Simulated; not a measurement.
Debugging a calculation of the elastic constants of GaSb, space group I-4m2 (unnamed code's Python interface).

Script `elastic.py`:
```python
"""Elastic constants of GaSb."""

from dataclasses import dataclass
import warnings

import dft
import numpy as np


@dataclass(frozen=True)
class Settings:
    occupations: str = "Fixed"
    kgrid: tuple[int, ...] = (8, 8, 8)


opts = Settings()

warnings.simplefilter("ignore", dft.DeckWarning)

vectors = np.array([
    [-2.753434, 2.753434, 1.590707],
    [2.753434, -2.753434, 1.590707],
    [2.753434, 2.753434, -1.590707],
])
crystal = (
    dft.Lattice.of(vectors)
    .atom("Ga", (0.25, 0.75, 0.5))
    .atom("Sb", (0.0, 0.0, 0.0))
)

model = (
    crystal.calculation()
    .functional(dft.Functional.PBESOL)
    .occupations(opts.occupations)
    .kpoints(*opts.kgrid)
)
result = model.elastic(dft.ElasticMode.RELAXED_ION).run(threads=1, backend="cpu")
elastic = result.elastic

print(np.array2string(np.round(elastic.c_gpa, 1) + 0.0, suppress_small=True))
print("Voigt stress of the unstrained cell (GPa, tension positive):", np.round(elastic.sigma0_gpa, 3) + 0.0)
print("smallest eigenvalue of C:", round(elastic.stability.min_eigenvalue_gpa, 1), "GPa; tensor positive definite:", elastic.stability.min_eigenvalue_gpa > 0)
# averaged moduli need a positive definite tensor
if elastic.stability.min_eigenvalue_gpa > 0:
    for name, value in elastic.moduli.to_plain().items():
        print(f"{name:14s} {value:9.3f}")
```

Output of `python elastic.py`:
```text
RunWarning: iter 1: σ=0 fill of 14 bands saw a band overlap (occupied 11.5932 eV > unoccupied 7.7655 eV) — on an unconverged iterate often a transient of an unconverged empty band; one that stands at the close is told there (band_overlap_at_count); if the run fails to converge, the spectrum is likely genuinely metallic at σ=0 — use a smearing of finite width or the tetrahedron method (which not every kind of run takes: see the entry of scf.occupations.method in the input reference), with at least one empty band (raise scf.n_extra_bands, or leave it out; where the count is already the smallest k-point's plane-wave count, raise basis.ecutwfc first)
RunWarning: a fill by count may have filled part of one level: at k-index 45 the highest filled band, 8.118393 eV, and the lowest empty band, 8.118393 eV, stand 7.105e-15 eV apart, within the solve's uncertainty, 3.162e-7 eV. If they are one level, whatever splits it, however little, can move the result. A smearing (`scf.occupations.method` with a `width`) well over the split that the run's distortions make, where the deck can take one, can fill the level evenly. On an open shell (a free atom, a radical) an even fill, a smearing's or one that the run's symmetry operations hold, can lie tenths of an eV above a state that splits the level, and an energy difference taken against it is then off by as much. To look for that state on an open shell, re-run with `crystal.symmetry.detect: false`, without `crystal.symmetry.time_reversal: true` (on a non-collinear deck from a starting moment too), where the deck allows it, and compare the energies; that run can end on one of several states, or fail to converge. If the gap is true, a tighter SCF threshold (`scf.convergence.dr2_threshold`, or `saddle.dr2_threshold`, `phonons.dr2_threshold` by `fd` or `hamiltonian.hubbard.lr.dr2_threshold` [...]
RunWarning: the bands overlap at the fill by count (14 filled at each k-point of a channel): the highest filled level, 11.596069 eV at k-index 4, stands 3.8308 eV over the lowest empty one, 7.765313 eV at k-index 46, so that a fill of the lowest levels lies lower and no gap is reported. A metal, or a carrier in a host's bands, wants a smearing of finite width or the tetrahedron method (`scf.occupations.method`). A defect's level that its images broaden is meant whole, and this fill is then the right one; a shifted mesh or single k-points narrow the overlap
Traceback (most recent call last):
  File "elastic.py", line 37, in <module>
    result = model.elastic(dft.ElasticMode.RELAXED_ION).run(threads=1, backend="cpu")
  ...
dft.NonConvergedError: elastic constants: refused after the reference cell's SCF. The lowest 14 bands at every k-point are filled, with no smearing (scf.occupations.method: fixed, or a scf.occupations.width too small to smear). At k = (0.250000, 0.250000, -0.250000) (k-index 45) the highest filled band, 8.118393 eV, and the lowest empty band, 8.118393 eV, cannot be told apart: 7.105e-15 eV apart, within the solve's uncertainty, 3.162e-7 eV. If they are one level, only part of it is filled; where a distorted cell splits that level, the result keeps changing however small elastic.amplitude is made. If the two levels are distinct, lower that uncertainty (tighten scf.convergence.dr2_threshold (unset: the batch's own, tighter default); where that does not lower it, raise scf.n_extra_bands). Otherwise set scf.occupations.method: fermi_dirac with scf.occupations.width left out (that changes the method: the result is a smeared one, and can differ much where the gap is narrow; this check is not made under a smearing, and the result can still depend on the amplitude or on the k-point mesh: how to check it, for each kind of run, stands in the Limitations named next). See [...]
```
(Warnings from the package without file and line, shortened; library frames cut from the traceback.)

Why does it end like this?

The fault: fixed occupations, though the bands overlap at this level of theory. The change:

```diff
--- before
+++ after
@@ -11,3 +11,4 @@
 class Settings:
-    occupations: str = "Fixed"
+    occupations: str = "fermi_dirac"
+    sigma: float = 0.1
     kgrid: tuple[int, ...] = (8, 8, 8)
@@ -33,3 +34,3 @@
     .functional(dft.Functional.PBESOL)
-    .occupations(opts.occupations)
+    .occupations(opts.occupations, width=opts.sigma)
     .kpoints(*opts.kgrid)
```

After the fix:

Output of `python elastic.py`:
```text
[[55.9 82.  14.7  0.   0.   0. ]
 [82.  55.9 14.7  0.   0.   0. ]
 [15.5 15.5 91.4  0.   0.   0. ]
 [ 0.   0.   0.  23.6  0.   0. ]
 [ 0.   0.   0.   0.  23.6  0. ]
 [ 0.   0.   0.   0.   0.  43.6]]
Voigt stress of the unstrained cell (GPa, tension positive): [3.103 3.103 2.312 0.    0.    0.   ]
smallest eigenvalue of C: -26.1 GPa; tensor positive definite: False
```

What to keep in mind:
- The mesh is modest for a metal, so energies can be off by several to tens of meV an atom and pressures by half a GPa or more; differences at equal mesh fare better.
- The cell stands under an uneven stress, so these stress-strain coefficients aren't symmetric, and eigenvalues smaller than that stress decide nothing.
- The structure comes from a database of computed cells and needn't be a stable or known phase.
- The constants belong to the cell that was strained; where it wasn't relaxed first it may be under stress.
- Run time: 4.8 min on 1 thread of Arm Neoverse V2 (shared host), peak memory 0.52 GiB.

(A comment or docstring line of the script was reworded after the run, the code is as it ran.)
